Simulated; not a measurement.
TlBr (Fm-3m): the size of the finite step

```xyz
2
Lattice="0.0000 3.2799 3.2799 3.2799 0.0000 3.2799 3.2799 3.2799 0.0000" Properties=species:S:1:pos:R:3 pbc="T T T"
Tl    0.0000    0.0000    0.0000
Br    3.2799    3.2799    3.2799
```

The conventional cell has a = 6.560 Å, b = 6.560 Å, c = 6.560 Å, α = 90.00°, β = 90.00°, γ = 90.00°. Around Tl (atom 1) lie 6 Br at 3.28 Å. Br (atom 2) is surrounded by 6 Tl at 3.28 Å.

Computed, not measured; unless marked otherwise by PBEsol, PAW on the program's default frozen-core files (fitted under PBE), scalar-relativistic. k mesh 6×6×6, strains of ±0.005, fixed occupations, cutoff 420 eV. The cell was relaxed by PAW under this functional, which moved its volume by -5 % from the database entry's. The structure is one entry of a database and needn't be the stable phase.

**Question.** Elastic constants come from stresses at strains of ±0.005 (two-point stencil): C11 = 48.6, C12 = 7.2, C44 = 3.1 GPa. What does an amplitude of 0.0002 give?

**Answer.** C11 = 48.6, C12 = 7.2, C44 = 3.1 GPa. Nothing moves by 1 %. Steps under 0.001 aren't safe in general, since the basis can change from cell to cell and the noise grows as 1/δ.

Caveats: frozen-core PAW files fitted under PBE, their cores solved anew for the functional of the run; no spin-orbit coupling on heavy atoms.

Time and hardware: of two timed runs behind this (PBEsol elastic-constant; inputs of 2 atoms), the shorter took 7.5 s of wall time and the longer 8 s, on one thread of Arm Neoverse V2. Launch command: `dft run input.yaml --threads 1 --pin off --max-ram 2560MiB --backend cpu --events-out ev --progress --plain --runs-dir out`. The hosts were shared, and the program was a development build.
